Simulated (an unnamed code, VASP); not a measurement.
GaHO2 in VASP and in the unnamed code

Contents of INCAR:

```
ALGO = Normal
EDIFF = 1E-7
ENCUT = 520
GGA = PE
ISIF = 2
ISMEAR = -1
LASPH = True
LCHARG = False
LREAL = False
LWAVE = False
NBANDS = 36
NELM = 80
PREC = Accurate
SIGMA = 0.05
```

The input KPOINTS:

```
k-points
0
Gamma
  9 6 6
```

The input POSCAR:

```
GaHO2
1.0
    3.0036661369      0.0000000000      0.0000000000
    0.0000000000      4.3905825879      0.0000000000
    0.0000000000      0.0000000000      4.9645514426
Ga O H
2 4 2
Direct
    0.0000000000      0.7752454800      0.0012510600
    0.5000000000      0.2247545200      0.5012510600
    0.5000000000      0.0088000100      0.8502560500
    0.0000000000      0.9911999900      0.3502560500
    0.5000000000      0.4950440100      0.1430453400
    0.0000000000      0.5049559900      0.6430453400
    0.0000000000      0.6949349600      0.5187475500
    0.5000000000      0.3050650400      0.0187475500
```

input.yaml

```yaml
crystal:
  lattice:
    - [3.0036661369, 0.0, 0.0]
    - [0.0, 4.3905825879, 0.0]
    - [0.0, 0.0, 4.9645514426]
  atoms:
    - { symbol: Ga, position: [0.0, 0.77524548, 0.00125106] }
    - { symbol: Ga, position: [0.5, 0.22475452, 0.50125106] }
    - { symbol: O, position: [0.5, 0.00880001, 0.85025605] }
    - { symbol: O, position: [0.0, 0.99119999, 0.35025605] }
    - { symbol: O, position: [0.5, 0.49504401, 0.14304534] }
    - { symbol: O, position: [0.0, 0.50495599, 0.64304534] }
    - { symbol: H, position: [0.0, 0.69493496, 0.51874755] }
    - { symbol: H, position: [0.5, 0.30506504, 0.01874755] }
hamiltonian:
  xc: pbe
  pseudopotentials: { kind: paw }
kpoints:
  mp_grid: { grid: [9, 6, 6] }
scf:
  occupations: { method: fermi_dirac, width: 0.05 }
output:
  forces: true
  stress: true
  eigenvalues: true
```

Change from the starting cell: volume scaled by 1.04.

Alike in both runs: task single point; functional PBE; k mesh 9 × 6 × 6; occupations fermi-dirac, width 0.05 eV; no spin polarisation.

```csv
,VASP,unnamed code
version,VASP 6.6.1,unnamed code
potentials or method,"VASP PAW PBE potentials, release 64 (Ga_d, O, H)",unnamed-code PAW
plane-wave cutoff (eV),520,420
valence electrons in the cell,52,52
```

VASP gave:

```
gap on the k mesh at the Fermi level (eV)       : 2.99
least direct gap on the mesh (eV)               : 2.99
pressure (GPa)                                  : 0.5
largest component of the traceless stress (GPa) : 0.87
rms of the force components (eV/Å)              : 0.062
```

Which values does the unnamed code return?

gap on the k mesh at the Fermi level (eV): 3.00; least direct gap on the mesh (eV): 3.00; pressure (GPa): -0.2; largest component of the traceless stress (GPa): 0.86; rms of the force components (eV/Å): 0.083.

Atom by atom the forces differ by 0.033 eV/Å (rms over components). With one functional, cell and mesh, what is left measures potentials, basis and numerics.

Caveats: odd divisions of the mesh miss points on the zone boundary, where band edges often lie, so the gap on the mesh can be too wide (unnamed code); the pressure holds a Pulay correction of +0.9 GPa for the finite cutoff (unnamed code).

Cost of the runs:

|  | VASP | unnamed code |
| --- | --- | --- |
| wall time | not given | 3 s |
| run on | 1 core | 4 threads |
| processor | Intel Xeon 6975P-C (Granite Rapids) | Arm Neoverse V2 |
| launch command | `mpirun -np 1 vasp_std > vasp.out` | `dft run input.yaml --threads 4 --pin off --max-ram 10240MiB --backend cpu --events-out ev --progress --plain --runs-dir out` |

Each time is that of a single run on a host shared with other jobs, which can slow it. A run may also have computed things that aren't shown. The unnamed code was a development build. These times show the scale of the cost.
